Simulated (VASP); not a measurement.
Runs of VASP 6.6.1 on SrBi2O6. Symmetry: P-31m, No. 162, trigonal system. The conventional cell has a = 5.541 Å, b = 5.541 Å, c = 5.340 Å, α = 90.00°, β = 90.00°, γ = 120.00°. Bi (site symmetry 32) is surrounded by 6 O at 2.12 Å. Sr (site symmetry -3m) has 6 O at 2.54 Å as nearest neighbours. Around O (site symmetry m) lie 2 Bi at 2.12 Å. 

| task | level | potentials or basis | cell | cutoff (eV) | smearing | gap on the mesh (eV) | pressure (GPa) | largest force (eV/Å) |
| --- | --- | --- | --- | --- | --- | --- | --- | --- |
| electron localisation function | AM05 | VASP PAW PBE potentials, release 64 (Bi_d, Sr_sv, O) | as given | 520 | fermi-dirac 0.02 eV | (b) | 1.7 | 0.16 |
| atomic charges | PBEsol+D3 | VASP PAW PBE potentials, release 64 (Bi_d, Sr_sv, O_s) | atoms moved at random, drawn with an rms of 0.1 Å | 400 | fermi-dirac 0.02 eV | 1.23 | 0.3 | 2.08 |
| density of states | BLYP+D3(BJ) | VASP PAW PBE potentials, release 64 (Bi, Sr_sv, O) | as given | 500 | gaussian 0.1 eV | 1.43 | (a) | 0.67 |
| single point | PBE | VASP PAW PBE potentials, release 54 (Bi_d, Sr_sv, O) | as given | 520 | gaussian 0.1 eV | 1.43 | 5.6 | 0.16 |
| electric field gradients | TPSS+TS | VASP PAW PBE potentials, release 64 (Bi, Sr_sv, O) | as given | 500 | gaussian 0.05 eV | (c) | 1.2 | 0.20 |

Alike in all rows: no spin polarisation; k mesh 6 × 6 × 5.

Problem. Fill in the values left out.

Solution. (a) 6.7; (b) 1.42; (c) 1.58.

Caveats: spin-orbit coupling is left out, which as a rule narrows the gap of such compounds by several tenths of an eV; an odd mesh through Γ misses points on the zone boundary, where band edges often lie; the PAW data sets were made with another functional, which shifts forces and pressure a little (some runs).

A k mesh can miss the band edges, and the runs leave out spin-orbit coupling on Bi, Sr.

The runs don't all hold the same shells in valence.

Time and hardware: 5 timed runs behind this (inputs of 9 atoms) took 2.7 to 6.6 min of wall time each (median 3.9 min), on one MPI rank of Intel Xeon Platinum 8488C (Sapphire Rapids). Of these: PBE single point, 2.7 min. The hosts were shared with other jobs.
